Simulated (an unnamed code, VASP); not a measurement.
# One calculation of BeH2O2 (Behoite (deuterated)), two programs

```
Be H O
1.0
     4.53560    0.00000    0.00000
     0.00000    4.63170    0.00000
     0.00000    0.00000    7.03790
Be H O
4 8 8
Direct
  0.03090 0.70700 0.62640
  0.46910 0.29300 0.12640
  0.53090 0.79300 0.37360
  0.96910 0.20700 0.87360
  0.27130 0.09730 0.56010
  0.22870 0.90270 0.06010
  0.77130 0.40270 0.43990
  0.72870 0.59730 0.93990
  0.35250 0.43270 0.77910
  0.14750 0.56730 0.27910
  0.85250 0.06730 0.22090
  0.64750 0.93270 0.72090
  0.19220 0.10830 0.04270
  0.30780 0.89170 0.54270
  0.69220 0.39170 0.95730
  0.80780 0.60830 0.45730
  0.15530 0.41570 0.72970
  0.34470 0.58430 0.22970
  0.65530 0.08430 0.27030
  0.84470 0.91570 0.77030
```

Alike in both runs: task electric field gradients; functional PBE; k mesh 5 × 5 × 3; occupations fermi-dirac, width 0.02 eV; no spin polarisation.

```csv
,VASP,unnamed code
version,VASP 6.6.1,unnamed code
potentials or method,"VASP PAW PBE potentials, release 64 (Be, H, O)","plane-wave PAW, scalar-relativistic"
plane-wave cutoff (eV),520,420
valence electrons in the cell,64,64
```

The unnamed code gave:

* gap on the k mesh at the Fermi level (eV): 5.46
* pressure (GPa): 4.0
* largest component of the traceless stress (GPa): 1.63
* rms of the force components (eV/Å): 0.285
* Vzz of the field gradient on the site that differs most (V/Å²): 106.9

Problem. Estimate VASP's values.

Solution. gap on the k mesh at the Fermi level (eV): 5.44; pressure (GPa): 4.2; largest component of the traceless stress (GPa): 1.82; rms of the force components (eV/Å): 0.329; Vzz of the field gradient on the site that differs most (V/Å²): 105.4.

Atom by atom the forces differ by 0.052 eV/Å (rms over components). The functional is the same, so the differences come from potentials, cutoffs and numerics.

Caveats: an odd mesh through Γ misses points on the zone boundary, where band edges often lie. A hybrid or GW would open this gap; PBE tends to underestimate it.

How long it took:

- unnamed code: 8.1 s of wall time on 1 thread of an Intel Xeon 6975P-C (Granite Rapids), started by `dft run input.yaml --threads 1 --pin off --max-ram 2560MiB --backend cpu --events-out ev --progress --plain --runs-dir out`.

Each time is that of a single run on a shared host, so it is rough. A run may also have computed things that aren't shown. The unnamed code was a development build.
